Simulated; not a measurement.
# VS2: properties of a relaxed candidate

The task, for VS2: see how the gap depends on the functional.

Program: an electronic-structure code. Level of theory: DFT PBE, scalar-relativistic, plane waves, PAW, unless a step names another level. These are calculated values, not measurements.

3 further runs of the same task are left out: 1 that didn't finish, 2 set aside as unsound or not needed.

### Step 1. The starting structure

Symmetry: P6_3/mmc, No. 194, hexagonal system. Conventional cell: a = 3.180 Å, b = 3.180 Å, c = 13.724 Å, α = 90.00°, β = 90.00°, γ = 120.00°. V (site symmetry -6m2) has 6 S at 2.36 Å as nearest neighbours. S (site symmetry 3m) has 3 V at 2.36 Å as nearest neighbours.

Structure file:

```cif
data_structure
_symmetry_space_group_name_H-M 'P 1'
_symmetry_Int_Tables_number 1
_cell_length_a 3.1802
_cell_length_b 3.1802
_cell_length_c 13.7242
_cell_angle_alpha 90.000
_cell_angle_beta 90.000
_cell_angle_gamma 120.000
_cell_volume 120.20
loop_
_atom_site_label
_atom_site_type_symbol
_atom_site_fract_x
_atom_site_fract_y
_atom_site_fract_z
_atom_site_occupancy
V1 V 0.66667 0.33333 0.75000 1
V2 V 0.33333 0.66667 0.25000 1
S1 S 0.33333 0.66667 0.85844 1
S2 S 0.66667 0.33333 0.35844 1
S3 S 0.33333 0.66667 0.64156 1
S4 S 0.66667 0.33333 0.14156 1
```

At a tolerance of 0.05 Å it has space group P6_3/mmc (No. 194); it has 20.03 Å³/atom, an uncorrected energy of -0.89 eV/atom over the elements and, on its mesh, gap none (metal).

### Step 2. The same geometry with r2SCAN

input.yaml

```yaml
crystal:
  lattice:
    - [3.1801516397, -2.9e-09, 0.0]
    - [-1.5900758173, 2.7540921093, 0.0]
    - [0.0, 0.0, 13.7241662245]
  atoms:
    - { symbol: V, position: [0.6666666667, 0.3333333333, 0.75], spin: 2.0 }
    - { symbol: V, position: [0.3333333333, 0.6666666667, 0.25], spin: 2.0 }
    - { symbol: S, position: [0.3333333333, 0.6666666667, 0.8584377182] }
    - { symbol: S, position: [0.6666666667, 0.3333333333, 0.3584377182] }
    - { symbol: S, position: [0.3333333333, 0.6666666667, 0.6415622818] }
    - { symbol: S, position: [0.6666666667, 0.3333333333, 0.1415622818] }
basis:
  ecutwfc: 500
kpoints:
  mp_grid: { grid: [12, 12, 4] }
  band_path:
    path:
      - [[0.0, 0.0, 0.0], [0.5, 0.0, 0.0], [0.33333333, 0.33333333, 0.0], [0.0, 0.0, 0.0], [0.0, 0.0, 0.5], [0.5, 0.0, 0.5], [0.33333333, 0.33333333, 0.5], [0.0, 0.0, 0.5]]
      - [[0.5, 0.0, 0.5], [0.5, 0.0, 0.0]]
      - [[0.33333333, 0.33333333, 0.5], [0.33333333, 0.33333333, 0.0]]
    npoints: 14
hamiltonian:
  xc: r2scan
scf:
  occupations: { method: gaussian, width: 0.1 }
  n_extra_bands: 15
output:
  forces: true
  stress: true
  eigenvalues: true
  populations: true
  dos: { projected: true, de: 0.02, nscf_kmesh: { grid: [15, 15, 5] } }
  bader: true
  write_density: true
  write_potential: true
  elf: true
  volumetric_format: npy
magnetization:
  spin_polarized: true
```

On the command line:

```
dft run input.yaml --threads 1 --pin off --max-ram 2560MiB --backend cpu --events-out ev --progress --plain --runs-dir out
```

Standard output:

```text
Warning: RAYON_NUM_THREADS=1 ignored (pool sized by the plan → 1); use --threads N
scf.n_extra_bands = 15 over 25 filled bands (N_el = 50.0): the run solves 40 bands
Engine: dft, x86_64-unknown-linux-gnu
Pseudopotentials: kind: paw
Pseudopotential: V, paw, valence charge 13, recommended cutoff 500 eV (meta_gga), V.paw
Pseudopotential: S, paw, valence charge 6, recommended cutoff 500 eV (meta_gga), S.paw
Functional definition: r2SCAN
  parameter k0 = 0.174
  parameter k1 = 0.065
  parameter a1 = 4.9479
  exchange = r2scan_x(k0 = k0, k1 = k1, a1 = a1)
  correlation = r2scan_c
Crystal: 6 atoms, lattice volume = 120.202 Å³
Basis set: ecut = 500 eV, 3069 PW (Γ), exchange–correlation on 96×96×432 points (64 copies of the dense FFT grid, shifted against one another)
Bands: 40, of which v1, the nominal top of the filled ones, is band 25 counted from 1 (24 counted from 0)
Symmetry: 24 space group operations
Space group: P63/mmc (ITA 194), of the structure as read, at distance tolerance 4.9e-5 Å
Magnetic group: BNS 194.263 (UNI 1493), of the structure as read, at distance tolerance 4.9e-5 Å
k-points: 57 of 576
Non-local potential: V, projectors of the file, l = 0: 3, l = 1: 2, l = 2: 3, l = 3: 1
Non-local potential: S, projectors of the file, l = 0: 2, l = 1: 2, l = 2: 2
PAW form: soft (Blöchl's): semilocal exchange-correlation on the pseudo side does not see the compensation charge
PAW frozen core: V, regenerated for the run's functional (the file was generated under x = pbe(κ = 0.804, μ = 0.2195149727645171), c = pbe(β = 0.06672455060314922))
PAW frozen core: S, regenerated for the run's functional (the file was generated under x = pbe(κ = 0.804, μ = 0.2195149727645171), c = pbe(β = 0.06672455060314922))
PAW one-centre angular grid: V, 590 points (default); XC on 160 Gauss nodes
PAW one-centre angular grid: S, 302 points (default); XC on 160 Gauss nodes
Initial density: superposition of atomic densities (chi_scale 0.1, normalization cell, long waves kept (reshape's long-wave potential 0.11 eV rms))
Starting moments: Σ|m| = 4 μB on 2 of 6 sites
Initial wavefunctions: pseudopotential atomic-orbital guess
Functional: x = r2scan, c = r2scan; τ floored in thin density (d = 2e-4 eV/Å³)
SCF iter   1: F=—  HF=-9463.954460 eV  |F-HF|=—  |Δ(HF+E_count)|=         —  Δρ=4.15e-2 (↑4.15e-2 ↓2.62e-2)  dr2=4.26e0  dr2_τ=6.06e-2  dr2_m=6.15e-1  M=2.000 μB ∫|m|=3.515 μB  β_m=0.60  ethr=3.10e-3  ⟨swp⟩=7.2  Hψ=21546  notcnv=0  defer=104
Mixer restart at iter 1: flushing history
preconditioner: auto → Resta (q_TF=auto, 2.357 Å⁻¹)  ε∞=4.4  [insulator: Δε(μ)=0.143 eV  Ē_g=10.644 eV  σ=0.100 eV  W_gap=0.62  n_scr=28 (ndim 8)  ℏωp=19.7 eV  f_vac=0.107  D(μ)=0.09/eV (n_scr^D=0)  ε∞_Penn≈4.4]
spin=Collinear: Resta preconditioning applied to the charge; magnetization (m = ρ↑ − ρ↓) channel mixes plain (no charge-response kernel on spin).
SCF iter   2: F=—  HF=-9463.264099 eV  |F-HF|=—  |Δ(HF+E_count)|=   6.90e-1  Δρ=1.79e-2 (↑1.79e-2 ↓1.71e-2)  dr2=2.11e0  dr2_τ=4.31e-3  dr2_m=9.02e-2  M=2.000 μB ∫|m|=3.587 μB  β_m=1.00  ethr=3.10e-3  ⟨swp⟩=2.6  Hψ=8532  notcnv=0  defer=824  κ⁻¹=1.0e0(r=1)
SCF iter   3: F=—  HF=-9463.246139 eV  |F-HF|=—  |Δ(HF+E_count)|=   1.80e-2  Δρ=9.12e-3 (↑8.11e-3 ↓9.12e-3)  dr2=8.47e-1  dr2_τ=1.82e-3  dr2_m=2.18e-3  M=2.000 μB ∫|m|=3.530 μB  β_m=1.00  ethr=3.10e-3  ⟨swp⟩=2.3  Hψ=6646  notcnv=0  defer=824  κ⁻¹=7.0e-2(r=2)
SCF iter   4: F=—  HF=-9463.521103 eV  |F-HF|=—  |Δ(HF+E_count)|=   2.75e-1  Δρ=3.88e-3 (↑3.88e-3 ↓3.40e-3)  dr2=6.40e-2  dr2_τ=5.60e-4  dr2_m=2.96e-3  M=2.000 μB ∫|m|=3.251 μB  β_m=1.00  ethr=1.69e-3  ⟨swp⟩=2.8  Hψ=6936  notcnv=0  defer=824  κ⁻¹=1.7e-2(r=3)
SCF iter   5: F=—  HF=-9463.568717 eV  |F-HF|=—  |Δ(HF+E_count)|=         —  Δρ=4.47e-3 (↑4.47e-3 ↓3.88e-3)  dr2=2.46e-2  dr2_τ=7.06e-4  dr2_m=1.41e-2  M=2.000 μB ∫|m|=2.904 μB  β_m=1.00  ethr=1.28e-4  ⟨swp⟩=1.9  Hψ=5993  notcnv=0  defer=786  κ⁻¹=1.7e-2(r=3)
SCF iter   6: F=—  HF=-9463.565990 eV  |F-HF|=—  |Δ(HF+E_count)|=   2.73e-3  Δρ=2.14e-3 (↑2.14e-3 ↓1.87e-3)  dr2=1.33e-2  dr2_τ=1.45e-4  dr2_m=1.84e-3  M=1.999 μB ∫|m|=2.768 μB  β_m=1.00  ethr=4.93e-5  ⟨swp⟩=2.3  Hψ=5987  notcnv=0  defer=797  κ⁻¹=2.8e-3(r=4)
SCF iter   7: F=—  HF=-9463.560224 eV  |F-HF|=—  |Δ(HF+E_count)|=   5.77e-3  Δρ=9.14e-4 (↑7.92e-4 ↓9.14e-4)  dr2=3.34e-3  dr2_τ=2.89e-5  dr2_m=3.67e-4  M=1.999 μB ∫|m|=2.664 μB  β_m=1.00  ethr=2.67e-5  ⟨swp⟩=2.1  Hψ=6965  notcnv=0  defer=797  κ⁻¹=1.9e-4(r=5)
SCF iter   8: F=—  HF=-9463.562717 eV  |F-HF|=—  |Δ(HF+E_count)|=   2.49e-3  Δρ=8.46e-4 (↑3.22e-4 ↓8.46e-4)  dr2=1.15e-3  dr2_τ=2.19e-5  dr2_m=2.77e-4  M=1.999 μB ∫|m|=2.738 μB  β_m=1.00  ethr=6.68e-6  ⟨swp⟩=2.0  Hψ=7396  notcnv=0  defer=797  κ⁻¹=2.7e-5(r=6)
SCF iter   9: F=—  HF=-9463.562972 eV  |F-HF|=—  |Δ(HF+E_count)|=   2.55e-4  Δρ=3.73e-4 (↑2.97e-4 ↓3.73e-4)  dr2=7.55e-5  dr2_τ=6.81e-6  dr2_m=1.05e-4  M=1.999 μB ∫|m|=2.840 μB  β_m=1.00  ethr=2.31e-6  ⟨swp⟩=2.0  Hψ=7410  notcnv=0  defer=797  κ⁻¹=1.9e-5(r=7)
SCF iter  10: F=—  HF=-9463.563069 eV  |F-HF|=—  |Δ(HF+E_count)|=   9.72e-5  Δρ=2.29e-4 (↑1.64e-4 ↓2.29e-4)  dr2=5.11e-5  dr2_τ=2.63e-6  dr2_m=2.82e-5  M=1.999 μB ∫|m|=2.809 μB  β_m=1.00  ethr=1.51e-7  ⟨swp⟩=2.0  Hψ=7434  notcnv=0  defer=797  κ⁻¹=2.8e-6(r=8)
SCF iter  11: F=—  HF=-9463.563345 eV  |F-HF|=—  |Δ(HF+E_count)|=   2.76e-4  Δρ=5.92e-5 (↑5.92e-5 ↓4.35e-5)  dr2=1.06e-5  dr2_τ=1.49e-7  dr2_m=6.65e-7  M=1.999 μB ∫|m|=2.750 μB  β_m=1.00  ethr=1.02e-7  ⟨swp⟩=2.3  Hψ=7837  notcnv=0  defer=797  κ⁻¹=9.3e-7(r=8)
SCF iter  12: F=—  HF=-9463.563278 eV  |F-HF|=—  |Δ(HF+E_count)|=   6.62e-5  Δρ=4.21e-5 (↑4.21e-5 ↓3.16e-5)  dr2=1.02e-5  dr2_τ=8.62e-8  dr2_m=1.11e-7  M=1.999 μB ∫|m|=2.756 μB  β_m=1.00  ethr=2.12e-8  ⟨swp⟩=2.0  Hψ=7416  notcnv=0  defer=797  κ⁻¹=3.4e-7(r=8)
SCF iter  13: F=—  HF=-9463.563257 eV  |F-HF|=—  |Δ(HF+E_count)|=   2.15e-5  Δρ=1.90e-5 (↑1.65e-5 ↓1.90e-5)  dr2=1.10e-6  dr2_τ=1.38e-8  dr2_m=1.55e-7  M=1.999 μB ∫|m|=2.768 μB  β_m=1.00  ethr=2.03e-8  ⟨swp⟩=2.0  Hψ=7410  notcnv=0  defer=797  κ⁻¹=4.9e-6(r=8)
SCF iter  14: F=—  HF=-9463.563261 eV  |F-HF|=—  |Δ(HF+E_count)|=   4.13e-6  Δρ=1.87e-5 (↑1.48e-5 ↓1.87e-5)  dr2=2.66e-7  dr2_τ=2.16e-8  dr2_m=2.34e-7  M=1.999 μB ∫|m|=2.772 μB  β_m=1.00  ethr=2.19e-9  ⟨swp⟩=2.0  Hψ=7414  notcnv=0  defer=797  κ⁻¹=8.5e-6(r=8)
SCF iter  15: F=—  HF=-9463.563257 eV  |F-HF|=—  |Δ(HF+E_count)|=   3.85e-6  Δρ=5.12e-6 (↑5.12e-6 ↓2.86e-6)  dr2=2.94e-8  dr2_τ=1.04e-9  dr2_m=8.90e-9  M=1.999 μB ∫|m|=2.767 μB  β_m=1.00  ethr=5.31e-10  ⟨swp⟩=2.7  Hψ=8425  notcnv=0  defer=797  κ⁻¹=2.9e-6(r=8)
SCF iter  16: F=—  HF=-9463.563257 eV  |F-HF|=—  |Δ(HF+E_count)|=   5.15e-8  Δρ=1.99e-6 (↑1.96e-6 ↓1.99e-6)  dr2=1.91e-8  dr2_τ=2.00e-10  dr2_m=9.34e-11  M=1.999 μB ∫|m|=2.765 μB  β_m=1.00  ethr=5.88e-11  ⟨swp⟩=2.4  Hψ=7805  notcnv=0  defer=797  κ⁻¹=1.2e-6(r=8)
SCF iter  17: F=—  HF=-9463.563257 eV  |F-HF|=—  |Δ(HF+E_count)|=   1.46e-8  Δρ=9.33e-7 (↑9.33e-7 ↓8.64e-7)  dr2=1.85e-9  dr2_τ=3.62e-11  dr2_m=1.02e-10  M=1.999 μB ∫|m|=2.766 μB  β_m=1.00  ethr=3.82e-11  ⟨swp⟩=2.0  Hψ=7424  notcnv=0  defer=797  κ⁻¹=8.3e-6(r=8)
SCF iter  18: F=-9463.563257 eV  HF=-9463.563257 eV  |F-HF|=9.47e-9  |Δ(HF+E_count)|=   3.53e-9  Δρ=1.84e-6 (↑1.84e-6 ↓1.57e-6)  dr2=1.13e-9  dr2_τ=1.51e-10  dr2_m=2.86e-9  M=1.999 μB ∫|m|=2.766 μB  ethr=3.70e-12  ⟨swp⟩=13.7  Hψ=31723  notcnv=0
SCF 1 converged in 18 iterations: F = -9463.563257 eV  dr2 = 1.13e-9
this state was not tested for a lower state beside it, because the mixer in use, unlike msr1, does not test its closes by its own steps (another_mixer; see scf.mixing.algorithm and scf.lower_state_search)
NSCF: frozen V_eff on 129 k-points
NSCF: frozen V_eff on 81 k-points
SCF converged after 18 iterations
Magnetization: 1.9993 μB (25.9997 up, 24.0003 down)
Absolute magnetization: 2.7657 μB (∫|ρ↑−ρ↓|, with the PAW one-centre terms)
Spin contamination: 0.0841 ħ² per cell (⟨S²⟩ above its minimum at these occupations)
Per-site moments (μB) at R_I (Å): [(0.9340473340079064, 0.9749245407051065), (0.9340473340079058, 0.9749245407051066), (-0.06914844963602178, 0.9749245407051065), (-0.06914844963602207, 0.9749245407051066), (-0.0691484496360217, 0.974924540705107), (-0.06914844963602168, 0.9749245407051068)]
Free energy (F): -9463.563257 eV
Harris-Foulkes:  -9463.563257 eV  (|F-HF|=9.47e-9)
Internal energy: -9463.563132 eV  (E = F + TS)
E sigma→0 (E₀):  -9463.563195 eV
Entropy (-TS):   -0.000125 eV (-0.021 meV/atom)
Fermi energy:    6.774351 eV
--- Per-component energies (eV) ---
  E_band       = -593.206891
  E_kinetic    = 1099.279157
  E_local      = -5278.428686  (includes V_loc(G=0)·N_el)
  E_nonlocal   = 20.489612
  E_hartree    = 2348.927689
  E_xc         = -620.606465
  E_vxc        = -747.180131  (∫ρ·V_xc dr)
  E_paw        = -4679.527455  (= ΣΔE_a)
  E_vpaw       = -427.773287  (= ΣTr[D̂ρ^β])
  E_aug_tail   = 0.000371  (compensation charges beyond the density's cutoff)
  E_vtau       = 42.550170  (kinetic-family band-sum trace: ∫τ·v_τ [+ j·A + Jᵃ·Aᵃ] dr)
  E_ewald      = -2352.726727
  E_core_change = -0.970629  (= ΣΔE_core)
  E_smearing   = -0.000125  (= −TS)
  E_closure    = 0.000000  (closes the sum)
  Σ components = -9463.563257   (vs F -9463.563257, Δ=0.00e0)
--- Forces (eV/Å), atoms counted from 1 ---
  atom   1  V      0.00000000    -0.00000000     0.00000000
  atom   2  V     -0.00000000     0.00000000    -0.00000000
  atom   3  S      0.00000000    -0.00000000    -0.10346289
  atom   4  S      0.00000000     0.00000000    -0.10346289
  atom   5  S      0.00000000    -0.00000000     0.10346289
  atom   6  S     -0.00000000     0.00000000     0.10346289
  max |Σ_I F_I| component: 2.78e-17 eV/Å
--- Stress (GPa, compression-positive) ---
        0.086374      -0.000000      -0.000000
       -0.000000       0.086374      -0.000000
       -0.000000      -0.000000      -1.420663
  P = ⅓ Tr σ = -0.4160 GPa (-4.160 kbar)
--- Band table (eV; the first three rows and the last of 114) ---
  k-point 0 ↑: bands = ["-61.0487", "-61.0487", "-33.7467", "-33.7467", "-33.7467", "-33.7467", "-33.6497", "-33.6497", "-8.2189", "-8.1728", "-6.8209", "-6.7349", "0.8366", "1.2234", "4.1982", "4.1982", "4.2001", "4.2001", "4.5428", "5.3516", "5.3516", "5.3572", "5.3572", "5.5680", "6.2849", "6.6738", "9.2212", "9.2212", "9.2302", "9.2302", "9.3035", "9.3035", "9.3256", "9.3256", "13.2218", "13.9121", "14.4730", "15.2879", "16.4704", "16.6014"]
  k-point 1 ↑: bands = ["-61.0487", "-61.0487", "-33.7467", "-33.7467", "-33.7467", "-33.7467", "-33.6497", "-33.6497", "-8.2124", "-8.1799", "-6.8081", "-6.7473", "0.8870", "1.1592", "4.1985", "4.1985", "4.1998", "4.1998", "4.6721", "5.3524", "5.3524", "5.3564", "5.3564", "5.3697", "6.3938", "6.6430", "9.2223", "9.2223", "9.2285", "9.2285", "9.3071", "9.3071", "9.3226", "9.3226", "13.3541", "13.8535", "14.5143", "15.0486", "16.4887", "16.5809"]
  k-point 2 ↑: bands = ["-61.0487", "-61.0487", "-33.7467", "-33.7467", "-33.7467", "-33.7467", "-33.6496", "-33.6496", "-8.1964", "-8.1964", "-6.7774", "-6.7774", "1.0163", "1.0163", "4.1991", "4.1991", "4.1991", "4.1991", "4.9962", "4.9962", "5.3544", "5.3544", "5.3544", "5.3544", "6.5475", "6.5475", "9.2251", "9.2251", "9.2251", "9.2251", "9.3152", "9.3152", "9.3152", "9.3152", "13.6441", "13.6441", "14.6878", "14.6878", "16.5339", "16.5339"]
  k-point 56 ↓: bands = ["-59.6903", "-59.6903", "-32.4983", "-32.4983", "-32.4743", "-32.4743", "-32.3130", "-32.3130", "-6.1271", "-6.1271", "-5.4478", "-5.4478", "1.7953", "1.7953", "2.1364", "2.1364", "2.2484", "2.2484", "3.1325", "3.1325", "3.4428", "3.4428", "5.0986", "5.0986", "7.6651", "7.6651", "9.0671", "9.0671", "9.5314", "9.5314", "9.8951", "9.8951", "10.7217", "10.7217", "13.4282", "13.4282", "14.6832", "14.6832", "16.3996", "16.3996"]
--- Löwdin populations: 6 sites ---
  site symbol       q [e]    m [muB]
     0      V     12.2715     1.2105
     1      V     12.2715     1.2105
     2      S      6.2593    -0.1178
     3      S      6.2593    -0.1178
     4      S      6.2593    -0.1178
     5      S      6.2593    -0.1178
  spilling = 0.008397 (of n_electrons = 50.000000)
--- Bader charges: 6 sites ---
  site symbol  charge [e]  shift [e]    m [muB]
     0      V      1.5204     0.0021     1.0584
     1      V      1.5204     0.0021     1.0584
     2      S     -0.7601     0.0010    -0.0294
     3      S     -0.7601     0.0010    -0.0294
     4      S     -0.7603     0.0010    -0.0294
     5      S     -0.7603     0.0010    -0.0294
  estimated error of the sums over rays = 6.4e-4 e
```

Wall time 3.3 min (1 thread of Intel Xeon Platinum 8488C (Sapphire Rapids), shared host); peak memory 1.1 GiB.

Per atom:

```
atom  moment in the atom's sphere (μB)  Löwdin electrons  Bader charge (e)  Bader volume (Å³)
  V1                              0.93             12.27             +1.52                8.9
  V2                              0.93             12.27             +1.52                8.9
  S3                             -0.07              6.26             -0.76               25.5
  S4                             -0.07              6.26             -0.76               25.5
  S5                             -0.07              6.26             -0.76               25.5
  S6                             -0.07              6.26             -0.76               25.5
```

The Löwdin counts miss 0.42 of the 50 electrons, which the atomic orbitals do not span, so they are no charges.

From bands.tsv, the levels nearest the gap at the path's corners, in eV from the valence-band top:

```
point  band 23 dn  band 24 dn  band 25 up  band 26 up  band 25 dn  band 26 dn  band 27 up  band 28 up
    Γ       -1.00       -1.00       -0.39        0.00        1.23        1.67        2.55        2.55
    M       -1.28       -1.25       -0.94       -0.90        0.29        0.38        0.96        0.97
    K       -1.57       -1.57       -0.31       -0.28        0.98        1.01        0.49        0.49
    Γ       -1.00       -1.00       -0.39        0.00        1.23        1.67        2.55        2.55
    A       -1.00       -1.00       -0.13       -0.13        1.49        1.49        2.55        2.55
    L       -1.27       -1.27       -0.92       -0.92        0.34        0.34        0.96        0.96
    H       -1.57       -1.57       -0.30       -0.30        0.99        0.99        0.49        0.49
    A       -1.00       -1.00       -0.13       -0.13        1.49        1.49        2.55        2.55
    L       -1.27       -1.27       -0.92       -0.92        0.34        0.34        0.96        0.96
    M       -1.28       -1.25       -0.94       -0.90        0.29        0.38        0.96        0.97
    H       -1.57       -1.57       -0.30       -0.30        0.99        0.99        0.49        0.49
    K       -1.57       -1.57       -0.31       -0.28        0.98        1.01        0.49        0.49
```

Highest filled and lowest empty level along the path:

```
distance (1/Å)  highest filled (eV)  lowest empty (eV)
          0.00                 0.00               1.23
          0.33                -0.25               1.12
          0.65                -0.88               0.50
          0.98                -0.95               0.27
          1.23                -0.81               0.35
          1.42                -0.60               0.61
          1.61                -0.42               0.64
          1.80                -0.28               0.49
          2.18                -0.72               0.62
          2.55                -0.70               0.74
          2.93                -0.08               1.21
          3.15                 0.00               1.24
          3.21                -0.02               1.30
          3.28                -0.06               1.39
          3.35                -0.13               1.49
          3.67                -0.31               1.22
          4.00                -0.89               0.53
          4.32                -0.98               0.31
          4.58                -0.82               0.39
          4.77                -0.61               0.64
          4.96                -0.43               0.64
          5.14                -0.30               0.49
          5.52                -0.73               0.62
          5.90                -0.71               0.74
          6.27                -0.18               1.41
          6.48                -0.92               0.33
          6.54                -0.91               0.31
          6.61                -0.91               0.30
          6.67                -0.90               0.29
          6.72                -0.29               0.49
          6.79                -0.29               0.49
          6.85                -0.29               0.49
          6.92                -0.28               0.49
```

Counts of states by energy window (eV from the valence-band top), total and by projection:

```
from  to  total  V 3d  S 3p
  -5  -4   4.24  0.84  3.13
  -4  -3   4.96  0.93  3.57
  -3  -2   5.16  1.82  3.19
  -2  -1   6.38  1.51  4.66
  -1   0   2.35  1.56  0.72
   0   1   2.37  1.99  0.27
   1   2   3.27  2.26  0.91
   2   3   7.34  4.90  2.10
   3   4   4.83  2.65  1.95
   4   5   0.18  0.11  0.06
   5   6   0.10  0.00  0.01
```

Below -5 eV lie 27 or so more states.

Density in a lattice plane of the grid's cell (edges 3.18 and 13.72 Å, at 0.333 of the third edge), which holds V and S.

Ten even steps from '0' (0.01 e/Å³) to '9' (15.14 e/Å³):
```
000000
000000
000000
000010
000393
000010
000000
000000
000000
000000
000000
000000
000000
000000
000000
000000
000000
000000
000000
000000
```
Columns run along the first of these edges and rows up along the second, over one cell in 6 and 20 even steps from the bottom left corner. Atoms in the plane (fractional): V at (0.67, 0.75), S at (0.67, 0.36), S at (0.67, 0.14).

ELF in the same plane.

Ten even steps from ' ' (0.01) to '@' (0.90):
```
--++--      
##%%##::  ::
%%%%%%--..--
==##==::++::
  ::..######
==##==::++::
%%%%%%--..--
##%%##::  ::
--++--      
            
--  --@@@@@@
##  ##@@@@@@
%%..%%##  ##
==  ==%%##%%
  ....::::::
==  ==%%##%%
%%..%%##  ##
##  ##@@@@@@
--  --@@@@@@
            
```
Columns run along the first of these edges and rows up along the second, over one cell in 6 and 20 even steps from the bottom left corner. Atoms in the plane (fractional): V at (0.67, 0.75), S at (0.67, 0.36), S at (0.67, 0.14).

Both are smooth fields of the valence electrons: close to the nuclei they are not physical.

Spin density (up less down) in a lattice plane of the grid's cell (edges 3.18 and 13.72 Å, at 0.333 of the third edge), which holds V and S.

Ten even steps from ' ' (-0.03 e/Å³) to '@' (1.18 e/Å³):
```
            
            
            
        --  
      --@@==
        --  
            
            
            
            
            
            
            
            
  ..        
            
            
            
            
            
```
Columns run along the first of these edges and rows up along the second, over one cell in 6 and 20 even steps from the bottom left corner. Atoms in the plane (fractional): V at (0.67, 0.75), S at (0.67, 0.36), S at (0.67, 0.14).

Maxima of ELF outside the ion cores: 0.95 beside S, off the lines to its neighbours, 0.9 Å from S; 0.88 on the S–V line, 0.8 Å from S.

### Step 3. The levels side by side

```
 level  gap (eV)  pressure (GPa)  largest moment (μB)  CPU time  against the first
   PBE      0.00             0.0                 0.77   1.7 min                × 1
r2SCAN      0.26            -0.4                 0.93   3.3 min              × 1.9
```

All at the geometry relaxed with the first.

(Continued in part 2 of 2.)
